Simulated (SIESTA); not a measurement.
**WSeS under changes of volume**

One of the cells (35.367 Å³/atom); the others are scaled copies at fixed shape and fractional positions:

```
W Se S
1.0
     3.26934    0.00000    0.00000
    -1.63467    2.83133    0.00000
     0.00000    0.00000   22.92420
W Se S
2 2 2
Direct
  0.33333 0.66667 0.45132
  0.00000 0.00000 0.15055
  0.00000 0.00000 0.37720
  0.00000 0.00000 0.52538
  0.33333 0.66667 0.21810
  0.33333 0.66667 0.08305
```

| Property | Result |
| --- | --- |
| Program | SIESTA 5.4.2 |
| Functional | PBE |
| Potentials or basis | PseudoDojo 0.4 standard (PBE files) |
| Basis | DZP (energy shift 0.003 Ry; two zetas on semicore shells) |
| Grid cutoff | 800 Ry |
| Energy shift | 0.003 Ry |
| k mesh | 9 × 9 × 2 |
| Occupations | fermi-dirac, width 0.05 eV |
| Spin | no spin polarisation |

| volume (Å³/atom) | energy over the lowest point (meV/atom) | gap on the mesh (eV) | largest force (eV/Å) |
| --- | --- | --- | --- |
| 32.593 | 96.99 | 1.05 | 2.555 |
| 33.286 | 59.83 | 0.98 | 2.072 |
| 33.980 | 32.57 | 0.91 | 1.633 |
| 35.367 | 3.45 | 0.79 | 0.854 |
| 36.060 | 0.00 | 0.73 | 0.499 |
| 36.754 | ? | ? | ? |

Problem. What does the run at 36.754 Å³/atom give?

Solution. Energy over the lowest point 2.95 meV/atom; gap on the mesh 0.68 eV; largest force 0.321 eV/Å.

Worked out: A Birch-Murnaghan fit of order 3 (a polynomial in V^(-2/3)) to the other rows has its minimum at 36.08 Å³/atom, just outside them, with B0 = V·E''(V) = 76 GPa and B' = 4.6 at fixed shape and positions, which overstates the stiffness. It gives 2.89 meV/atom at 36.754 Å³/atom, against the run's 2.95. A straight line through the other rows of the gap, of slope -3.15 eV per unit of ln V (its deformation potential), extrapolates to 0.67 eV, against the run's 0.68.

Energies are extrapolated to zero smearing.

Caveats: short orbitals over semicore shells can move pressures by several GPa; spin-orbit coupling is left out, which moves the levels of the heavy elements; the basis of atomic orbitals isn't converged, which shifts pressures, moduli and gaps.

A mesh can miss the band edges.

Time and hardware: 6 timed runs behind this (PBE single point; inputs of 6 atoms) took 3.3 to 3.5 min of wall time each (median 3.4 min), on one thread of Intel Xeon Platinum 8488C (Sapphire Rapids). Launch command of the longest: `siesta < WSeS.fdf > WSeS.out 2>&1`. The hosts were shared with other jobs, which can slow a run.
